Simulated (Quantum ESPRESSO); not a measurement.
# SiC (Moissanite 3C) (F-43m) in Quantum ESPRESSO: further runs

Aim: see how the results for SiC (Moissanite 3C) move with the level of theory and the settings. Levels: PBEsol, PBE, LDA. Tasks: phonons.

Program: Quantum ESPRESSO 7.5. These are calculated values, not measurements. Logs are shortened: lines on timing, memory, paths and dates and some standing lists are left out, and cuts for length are marked.

**Measured values to compare with.**

“Infrared properties of SiC particles”, 1999, arxiv:astro-ph/9903031 quotes, for a bulk crystal of SiC: high-frequency dielectric constant 6.49.

The results are compared with them further down.

## (1) Starting point

Symmetry: F-43m, No. 216, cubic system. Conventional cell: a = 4.358 Å, b = 4.358 Å, c = 4.358 Å, α = 90.00°, β = 90.00°, γ = 90.00°. Si (site symmetry -43m) is surrounded by 4 C at 1.89 Å. C (site symmetry -43m) has 4 Si at 1.89 Å as nearest neighbours.

## (2) Phonons, PBEsol

Input file pw.in:

```
&CONTROL
  calculation = 'scf'
  prefix = 'pwscf'
  outdir = './tmp'
  pseudo_dir = './pseudo'
  tprnfor = .true.
  tstress = .true.
  disk_io = 'low'
/
&SYSTEM
  ibrav = 0
  nat = 2
  ntyp = 2
  ecutwfc = 82
  nbnd = 9
  occupations = 'smearing'
  smearing = 'fd'
  degauss = 0.00367493
/
&ELECTRONS
  conv_thr = 4d-10
  electron_maxstep = 120
  mixing_beta = 0.5
/
ATOMIC_SPECIES
Si    28.0850 Si.upf
C     12.0110 C.upf
CELL_PARAMETERS angstrom
   0.0000000000    2.1790000000    2.1790000000
   2.1790000000    0.0000000000    2.1790000000
   2.1790000000    2.1790000000    0.0000000000
ATOMIC_POSITIONS crystal
Si     0.0000000000    0.0000000000    0.0000000000
C      0.7500000000    0.7500000000    0.7500000000
K_POINTS automatic
6 6 6 1 1 1
```

Input file scf2.in:

```
&CONTROL
  calculation = 'scf'
  prefix = 'pwscf'
  outdir = './tmp'
  pseudo_dir = './pseudo'
  tprnfor = .true.
  tstress = .true.
  disk_io = 'low'
/
&SYSTEM
  ibrav = 0
  nat = 2
  ntyp = 2
  ecutwfc = 82
  nbnd = 9
  occupations = 'fixed'
/
&ELECTRONS
  conv_thr = 1d-13
  electron_maxstep = 120
  mixing_beta = 0.5
  startingpot = 'file'
  startingwfc = 'file'
/
ATOMIC_SPECIES
Si    28.0850 Si.upf
C     12.0110 C.upf
CELL_PARAMETERS angstrom
   0.0000000000    2.1790000000    2.1790000000
   2.1790000000    0.0000000000    2.1790000000
   2.1790000000    2.1790000000    0.0000000000
ATOMIC_POSITIONS crystal
Si     0.0000000000    0.0000000000    0.0000000000
C      0.7500000000    0.7500000000    0.7500000000
K_POINTS automatic
6 6 6 1 1 1
```

Input file ph.in:

```
phonons of SiC
&INPUTPH
  prefix = 'pwscf'
  outdir = './tmp'
  tr2_ph = 1d-16
  fildyn = 'dyn'
  niter_ph = 60
  alpha_mix(1) = 0.7
  epsil = .true.
/
0.0000000000 0.0000000000 0.0000000000
```

Input file dynmat.in:

```
&INPUT
  fildyn = 'dyn'
  asr = 'crystal'
  lperm = .true.
  filout = 'dynmat.disp'
  fileig = 'dynmat.eig'
/
```

Input file dynmat_lo.in:

```
&INPUT
  fildyn = 'dyn'
  asr = 'crystal'
  filout = 'dynmat_lo.disp'
  fileig = 'dynmat_lo.eig'
  q(1) = 0
  q(2) = 0
  q(3) = 1
/
```

Potentials or basis: PseudoDojo 0.4.1 SR PBEsol standard.

The run is started by

```bash
$ OMP_NUM_THREADS=1 pw.x -in pw.in > pw.out
$ OMP_NUM_THREADS=1 pw.x -in scf2.in > scf2.out
$ OMP_NUM_THREADS=1 ph.x -in ph.in > ph.out
$ OMP_NUM_THREADS=1 dynmat.x -in dynmat.in > dynmat.out
$ OMP_NUM_THREADS=1 dynmat.x -in dynmat_lo.in > dynmat_lo.out
```

pw.out:

```text
This program is part of the open-source Quantum ESPRESSO suite
     for quantum simulation of materials; please cite
[... 9 lines left out ...]
     --------------------
     sticks:   dense  smooth     PW     G-vecs:    dense   smooth      PW
     Sum         769     769    241                14067    14067    2421

     Using Slab Decomposition

     bravais-lattice index     =            0
     lattice parameter (alat)  =       5.8233  a.u.
     unit-cell volume          =     139.6363 (a.u.)^3
     number of atoms/cell      =            2
     number of atomic types    =            2
     number of electrons       =         8.00
     number of Kohn-Sham states=            9
     kinetic-energy cutoff     =      82.0000  Ry
     charge density cutoff     =     328.0000  Ry
     scf convergence threshold =      4.0E-10
     mixing beta               =       0.5000
     number of iterations used =            8  plain     mixing
     Exchange-correlation= PBESOL
                           (   1   4  10   8   0   0   0)

     celldm(1)=   5.823326  celldm(2)=   0.000000  celldm(3)=   0.000000
     celldm(4)=   0.000000  celldm(5)=   0.000000  celldm(6)=   0.000000

     crystal axes: (cart. coord. in units of alat)
               a(1) = (   0.000000   0.707107   0.707107 )
               a(2) = (   0.707107   0.000000   0.707107 )
               a(3) = (   0.707107   0.707107   0.000000 )

     reciprocal axes: (cart. coord. in units 2 pi/alat)
               b(1) = ( -0.707107  0.707107  0.707107 )
               b(2) = (  0.707107 -0.707107  0.707107 )
               b(3) = (  0.707107  0.707107 -0.707107 )

     PseudoPot. # 1 for Si read from file:
     Si.upf
     Pseudo is Norm-conserving + core correction, Zval =  4.0
     Generated using ONCVPSP code by D. R. Hamann
     Using radial grid of 1510 points,  6 beta functions with:
                l(1) =   0
                l(2) =   0
                l(3) =   1
                l(4) =   1
                l(5) =   2
                l(6) =   2

     PseudoPot. # 2 for C  read from file:
     C.upf
     Pseudo is Norm-conserving + core correction, Zval =  4.0
     Generated using ONCVPSP code by D. R. Hamann
     Using radial grid of 1248 points,  4 beta functions with:
                l(1) =   0
                l(2) =   0
                l(3) =   1
                l(4) =   1

     atomic species   valence    mass     pseudopotential
     Si                4.00    28.08500     Si( 1.00)
     C                 4.00    12.01100     C ( 1.00)

     24 Sym. Ops. (no inversion) found

   Cartesian axes

     site n.     atom                  positions (alat units)
         1        Si     tau(   1) = (   0.0000000   0.0000000   0.0000000  )
         2        C      tau(   2) = (   1.0606602   1.0606602   1.0606602  )

     number of k points=    28  Fermi-Dirac smearing, width (Ry)=  0.0037
                       cart. coord. in units 2pi/alat
        k(    1) = (   0.0589256   0.0589256   0.0589256), wk =   0.0185185
        k(    2) = (   0.1767767   0.1767767  -0.0589256), wk =   0.0555556
        k(    3) = (   0.2946278   0.2946278  -0.1767767), wk =   0.0555556
        k(    4) = (  -0.2946278  -0.2946278   0.4124790), wk =   0.0555556
        k(    5) = (  -0.1767767  -0.1767767   0.2946278), wk =   0.0555556
        k(    6) = (  -0.0589256  -0.0589256   0.1767767), wk =   0.0555556
[... 20 lines left out ...]
        k(   27) = (   0.2946278   0.2946278   0.2946278), wk =   0.0185185
        k(   28) = (  -0.2946278  -0.2946278   0.8838835), wk =   0.0555556

     Dense  grid:    14067 G-vectors     FFT dimensions: (  36,  36,  36)

     Initial potential from superposition of free atoms

     starting charge       7.9994, renormalised to       8.0000
     Starting wfcs are    8 randomized atomic wfcs +    1 random wfcs

     Self-consistent Calculation

     iteration #  1     ecut=    82.00 Ry     beta= 0.50
     Davidson diagonalization with overlap
     ethr =  1.00E-02,  avg # of iterations =  5.9

     total energy              =     -20.40719032 Ry
     estimated scf accuracy    <       0.42559867 Ry

     iteration #  2     ecut=    82.00 Ry     beta= 0.50
     Davidson diagonalization with overlap
     ethr =  5.32E-03,  avg # of iterations =  1.7

     total energy              =     -20.50911037 Ry
     estimated scf accuracy    <       0.02311520 Ry

     iteration #  3     ecut=    82.00 Ry     beta= 0.50
     Davidson diagonalization with overlap
     ethr =  2.89E-04,  avg # of iterations =  2.5

     total energy              =     -20.51213142 Ry
     estimated scf accuracy    <       0.00291991 Ry

     iteration #  4     ecut=    82.00 Ry     beta= 0.50
     Davidson diagonalization with overlap
     ethr =  3.65E-05,  avg # of iterations =  1.8

     total energy              =     -20.51229859 Ry
     estimated scf accuracy    <       0.00025507 Ry

     iteration #  5     ecut=    82.00 Ry     beta= 0.50
     Davidson diagonalization with overlap
     ethr =  3.19E-06,  avg # of iterations =  4.0

     total energy              =     -20.51236336 Ry
     estimated scf accuracy    <       0.00001237 Ry

     iteration #  6     ecut=    82.00 Ry     beta= 0.50
     Davidson diagonalization with overlap
     ethr =  1.55E-07,  avg # of iterations =  1.7

     total energy              =     -20.51236612 Ry
     estimated scf accuracy    <       0.00000055 Ry

     iteration #  7     ecut=    82.00 Ry     beta= 0.50
     Davidson diagonalization with overlap
     ethr =  6.89E-09,  avg # of iterations =  2.0

     total energy              =     -20.51236619 Ry
     estimated scf accuracy    <       0.00000005 Ry

     iteration #  8     ecut=    82.00 Ry     beta= 0.50
     Davidson diagonalization with overlap
     ethr =  6.61E-10,  avg # of iterations =  1.9

     total energy              =     -20.51236620 Ry
     estimated scf accuracy    <          6.6E-10 Ry

     iteration #  9     ecut=    82.00 Ry     beta= 0.50
     Davidson diagonalization with overlap
     ethr =  8.24E-12,  avg # of iterations =  3.1

     End of self-consistent calculation

          k = 0.0589 0.0589 0.0589 (  1777 PWs)   bands (ev):

    -5.8593   8.7049   9.3423   9.3423  15.8482  16.8312  16.8513  16.8513
    23.1425

          k = 0.1768 0.1768-0.0589 (  1764 PWs)   bands (ev):

    -5.1430   6.3950   8.1925   9.2262  16.0003  17.0863  17.1368  18.2401
    21.2243

          k = 0.2946 0.2946-0.1768 (  1752 PWs)   bands (ev):

    -3.4829   2.7258   7.7035   8.6147  15.3544  16.6756  16.9956  19.5997
    23.0286

          k =-0.2946-0.2946 0.4125 (  1745 PWs)   bands (ev):

    -2.3654   1.0395   7.8320   8.1679  15.0095  16.2562  17.0297  19.9268
    24.5815

          k =-0.1768-0.1768 0.2946 (  1754 PWs)   bands (ev):

    -4.1151   3.9035   8.2089   8.4172  15.2051  16.7596  17.7647  18.8928
    22.1425

          k =-0.0589-0.0589 0.1768 (  1764 PWs)   bands (ev):

    -5.4984   7.6050   8.7512   9.0058  15.7355  16.6120  17.6898  17.7732
    21.0501

          k = 0.2946 0.0589 0.0589 (  1762 PWs)   bands (ev):

    -4.7871   6.3357   7.9323   8.0537  14.4488  16.5927  18.5685  18.9805
    20.7848

          k = 0.4125 0.1768-0.0589 (  1743 PWs)   bands (ev):

    -3.4378   4.1072   6.3798   7.5186  13.9858  16.7032  18.3699  20.0314
    22.4074

          k =-0.1768-0.4125 0.5303 (  1754 PWs)   bands (ev):

    -1.7815   1.6511   5.6489   7.1752  14.1835  17.0904  19.3671  20.2232
    22.8674

          k =-0.0589-0.2946 0.4125 (  1756 PWs)   bands (ev):

    -2.8410   3.1408   5.4793   7.8548  14.9900  16.9781  18.7573  19.4798
    22.3269

          k = 0.0589-0.1768 0.2946 (  1754 PWs)   bands (ev):

    -4.4450   5.1853   7.2908   8.6548  15.3556  17.0981  17.9268  18.4006
    21.2669

          k = 0.5303 0.0589 0.0589 (  1739 PWs)   bands (ev):

    -2.4629   3.4259   6.1482   6.6171  11.7755  14.5624  21.6305  21.8420
    23.3379

          k =-0.0589-0.5303 0.6482 (  1742 PWs)   bands (ev):

    -1.0506   2.1388   4.7984   6.0185  12.3933  15.6543  20.9955  22.7238
    23.1407

          k = 0.0589-0.4125 0.5303 (  1748 PWs)   bands (ev):

    -1.3099   2.1619   4.1708   6.8092  13.7344  18.0214  19.8122  20.7690
    22.1817

          k = 0.1768-0.2946 0.4125 (  1754 PWs)   bands (ev):

    -2.6307   1.9023   6.8943   7.9651  14.9990  16.3282  18.0573  19.9600
    23.2493

          k =-0.6482 0.0589 0.0589 (  1744 PWs)   bands (ev):

    -1.1795   1.9689   5.7282   6.3264  11.1591  14.1382  22.8807  22.8953
    23.8361

          k =-0.5303 0.1768-0.0589 (  1744 PWs)   bands (ev):

    -2.2062   3.1024   5.4702   6.4881  12.9266  16.0126  19.6599  21.6828
    23.2438

          k =-0.4125 0.0589 0.0589 (  1747 PWs)   bands (ev):

    -3.7527   4.9667   6.9771   7.1736  12.9599  15.4274  20.0471  20.4259
    22.1072

          k = 0.1768 0.1768 0.1768 (  1760 PWs)   bands (ev):

    -4.7949   5.1162   8.8265   8.8265  15.3537  17.2720  17.2720  18.7095
    22.4842

          k = 0.2946 0.2946 0.0589 (  1753 PWs)   bands (ev):

    -3.7794   4.0500   6.3522   8.6958  15.7481  17.1729  17.6661  18.9368
    21.2768

          k =-0.2946-0.2946 0.6482 (  1755 PWs)   bands (ev):

    -2.0570   2.4227   4.6697   7.7567  14.0300  18.3650  18.9506  20.2174
    22.9625

          k =-0.1768-0.1768 0.5303 (  1747 PWs)   bands (ev):

    -2.0156   2.3338   5.4412   7.1069  13.0577  17.3230  19.8523  19.8569
    23.2800

          k = 0.4125 0.1768 0.1768 (  1754 PWs)   bands (ev):

    -3.1486   2.9491   7.1008   7.5865  14.1204  17.2727  18.6589  18.8492
    22.7979

          k =-0.1768-0.4125 0.7660 (  1748 PWs)   bands (ev):

    -1.7621   2.5470   4.7827   6.4792  14.4232  17.3728  18.4924  21.2161
    22.6002

          k =-0.0589-0.2946 0.6482 (  1752 PWs)   bands (ev):

    -0.9053   2.3208   4.2400   5.4533  14.1211  17.7310  19.0019  20.7527
    23.1315

          k =-0.7660 0.1768 0.1768 (  1743 PWs)   bands (ev):

    -1.0801   2.1258   4.0629   6.8503  12.5052  17.1471  20.9859  21.3161
    22.7522

          k = 0.2946 0.2946 0.2946 (  1754 PWs)   bands (ev):

    -2.9488   1.6062   8.4313   8.4313  14.8641  16.7013  16.7013  19.3646
    25.0947

          k =-0.2946-0.2946 0.8839 (  1752 PWs)   bands (ev):

    -2.0697   1.3640   6.3216   7.9116  14.4850  17.0912  17.9016  20.5350
    23.9812

     the Fermi energy is    10.2418 ev

!    total energy              =     -20.51236620 Ry
     estimated scf accuracy    <          2.2E-10 Ry
     smearing contrib. (-TS)   =      -0.00000000 Ry
     internal energy E=F+TS    =     -20.51236620 Ry

     The total energy is F=E-TS. E is the sum of the following terms:
     one-electron contribution =       5.63341637 Ry
     hartree contribution      =       2.29203622 Ry
     xc contribution           =      -7.50659702 Ry
     ewald contribution        =     -20.93122177 Ry

     convergence has been achieved in   9 iterations

     Forces acting on atoms (cartesian axes, Ry/au):

     atom    1 type  1   force =     0.00000000   -0.00000000   -0.00000000
     atom    2 type  2   force =     0.00000000    0.00000000    0.00000000

     Total force =     0.000000     Total SCF correction =     0.000000

     Computing stress (Cartesian axis) and pressure

          total   stress  (Ry/bohr**3)                   (kbar)     P=       -1.57
  -0.00001066  -0.00000000  -0.00000000           -1.57       -0.00       -0.00
  -0.00000000  -0.00001066  -0.00000000           -0.00       -1.57       -0.00
  -0.00000000  -0.00000000  -0.00001066           -0.00       -0.00       -1.57

=------------------------------------------------------------------------------=
   JOB DONE.
=------------------------------------------------------------------------------=
```

It took 40 s on 1 thread of Intel Xeon 6975P-C (Granite Rapids), shared host; peak memory 0.06 GiB.

What came out:

```yaml
Free_energy: -279.0850 eV
Pressure_after_relaxing: -0.2 GPa
Electronic_dielectric_tensor_diagonal: 7.03
Born_charges_mean_of_the_diagonal: Si +2.70; C -2.70 e
Highest_phonon_frequency_at_Γ_LO-TO_splitting_left_out: 788 cm⁻¹
Static_dielectric_tensor_diagonal: 10.35
```

Phonon frequencies in cm⁻¹ (negative: imaginary):
```csv
q point,frequencies
"(0.000, 0.000, 0.000)",-6 -6 -6 788 788 788
```

Electronic dielectric tensor:
```
7.03 0.00 0.00
0.00 7.03 0.00
0.00 0.00 7.03
```

Born effective charge tensors (e):
atom 1, Si
```
2.70 0.00 0.00
0.00 2.70 0.00
0.00 0.00 2.70
```
atom 2, C
```
-2.70  0.00  0.00
 0.00 -2.70  0.00
 0.00  0.00 -2.70
```

Optical modes at Γ, degenerate ones joined, polar ones without the macroscopic field:
```tsv
cm⁻¹	components	symmetry	active in	IR intensity, summed ((D/Å)²/amu)
788	3	T2	IR and Raman	60.14
```

Zone-centre frequencies without and with the macroscopic field along z (cm⁻¹):
|  | optical modes in rising order |
| --- | --- |
| without | 788 788 788 |
| with the field | 788 788 957 |

Static dielectric tensor, electrons and zone-centre modes:
```
10.35  0.00  0.00
 0.00 10.35  0.00
 0.00  0.00 10.35
```

[end of part 1 of 3]
